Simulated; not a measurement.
## Run times of several calculations on Ca₂AsI

Cell: 4 atoms, space group R-3m, a = 7.852 Å, b = 7.852 Å, c = 7.852 Å, α = 32.52°, β = 32.52°, γ = 32.52°.

All runs are DFT with the program on 1 thread of Intel Xeon Processor @ 2.70GHz (x86_64; 62 cores open to the job, memory cap 3.0 GiB, no GPU), a shared host.

Q: Rank the runs by wall time, shortest first.
A. core holes on 3 sites, PBE, 420 eV, 5×3×3 k-points, fixed occupations, 16 atoms
B. dielectric tensor by linear response, PBE, 420 eV, 7×7×7 k-points, fixed occupations
C. relaxation of the ions, PBE, 420 eV, 7×7×7 k-points, smearing 0.02 eV

A: C (25 s, 0.56 GiB), B (10 min, 1.7 GiB), A (26 min, 1.9 GiB).
